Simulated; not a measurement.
Density of states of LiPt

```cif
data_structure
_symmetry_space_group_name_H-M 'P 1'
_symmetry_Int_Tables_number 1
_cell_length_a 2.7280
_cell_length_b 2.7280
_cell_length_c 4.2260
_cell_angle_alpha 90.000
_cell_angle_beta 90.000
_cell_angle_gamma 120.000
_cell_volume 27.24
loop_
_atom_site_label
_atom_site_type_symbol
_atom_site_fract_x
_atom_site_fract_y
_atom_site_fract_z
_atom_site_occupancy
Li1 Li 0.00000 0.00000 0.50000 1
Pt1 Pt 0.66667 0.33333 0.00000 1
```

The runs use the primitive cell with vectors (2.728, 0.000, 0.000), (-1.364, 2.363, 0.000), (0.000, 0.000, 4.226) Å, to which the k mesh refers.

The cell is COD entry 1523302, as deposited and not checked against the literature; nothing was relaxed.

Spin polarisation is left out, and whether a magnetic state lies lower isn't shown here.

No spin–orbit coupling, which matters for the heavy atoms here.

All numbers below come from DFT, PBE, all-electron LAPW, scalar-relativistic.

Numerical set-up: a Γ-centred 17×17×10 k mesh, Fermi–Dirac smearing of 0.03 eV, basis error target 0.5 meV/atom, no spin polarisation.

States per eV and cell, averaged over 0.4 eV, from -8.6 to 5.6 eV, with energies (bin centres) from the Fermi level; empty bins are left out. The partial columns, the largest 3 alone, are projections on Löwdin-orthogonalised atomic shells (those that the program's projection atoms carry: the occupied ones and, for some elements, an empty d or f shell; other empty shells have no column), summed over atoms of an element. Weights on diffuse s and p shells depend on that basis and aren't pure angular character.

| E (eV) | total | Pt 5d | Pt 6s | Li 2s |
| --- | --- | --- | --- | --- |
| -8.5 | 0.01 | 0.00 | 0.01 | 0.00 |
| -8.1 | 0.17 | 0.03 | 0.11 | 0.03 |
| -7.7 | 0.20 | 0.03 | 0.13 | 0.03 |
| -7.3 | 0.22 | 0.03 | 0.14 | 0.04 |
| -6.9 | 0.25 | 0.04 | 0.16 | 0.04 |
| -6.5 | 0.51 | 0.24 | 0.21 | 0.05 |
| -6.1 | 1.44 | 1.02 | 0.36 | 0.06 |
| -5.7 | 0.75 | 0.54 | 0.17 | 0.03 |
| -5.3 | 0.59 | 0.46 | 0.10 | 0.02 |
| -4.9 | 1.50 | 1.41 | 0.03 | 0.03 |
| -4.5 | 3.44 | 3.07 | 0.07 | 0.25 |
| -4.1 | 1.99 | 1.67 | 0.13 | 0.15 |
| -3.7 | 2.12 | 1.72 | 0.24 | 0.12 |
| -3.3 | 2.74 | 2.33 | 0.26 | 0.07 |
| -2.9 | 2.31 | 2.00 | 0.17 | 0.07 |
| -2.5 | 2.13 | 1.90 | 0.12 | 0.06 |
| -2.1 | 2.26 | 2.06 | 0.10 | 0.05 |
| -1.7 | 1.69 | 1.58 | 0.04 | 0.03 |
| -1.3 | 1.72 | 1.61 | 0.04 | 0.04 |
| -0.9 | 0.59 | 0.47 | 0.04 | 0.05 |
| -0.5 | 0.55 | 0.39 | 0.04 | 0.09 |
| -0.1 | 0.59 | 0.38 | 0.04 | 0.13 |
| 0.3 | 0.65 | 0.38 | 0.05 | 0.17 |
| 0.7 | 0.72 | 0.31 | 0.06 | 0.24 |
| 1.1 | 0.73 | 0.23 | 0.07 | 0.26 |
| 1.5 | 0.74 | 0.19 | 0.08 | 0.25 |
| 1.9 | 0.70 | 0.15 | 0.08 | 0.21 |
| 2.3 | 0.67 | 0.11 | 0.10 | 0.17 |
| 2.7 | 0.57 | 0.08 | 0.11 | 0.11 |
| 3.1 | 0.40 | 0.05 | 0.06 | 0.07 |
| 3.5 | 0.44 | 0.05 | 0.07 | 0.07 |
| 3.9 | 0.62 | 0.07 | 0.13 | 0.10 |
| 4.3 | 0.46 | 0.04 | 0.07 | 0.05 |
| 4.7 | 0.27 | 0.02 | 0.04 | 0.03 |
| 5.1 | 0.16 | 0.01 | 0.02 | 0.01 |
| 5.5 | 0.19 | 0.01 | 0.07 | 0.01 |

(1) Which of the resolved shells contributes most within 0.3 eV of the Fermi level?

(2) Where is the centre of the filled Pt 5d states between -14 eV and the top of the filled states?

## Answers

(1) Pt 5d, with 62 % of all states there; Li 2s follows with 22 %.

(2) -3.34 eV from the Fermi level.

The run behind this (2 atoms in its input) needed 2.6 min of wall time on one thread of Arm Neoverse N1, with a peak memory of 0.64 GiB. Command: `dft run input.yaml --threads 1 --pin off --max-ram 2048MiB --backend cpu --events-out ev --progress --plain --runs-dir out`. The host was shared, so the time is rough. The program was a development build.
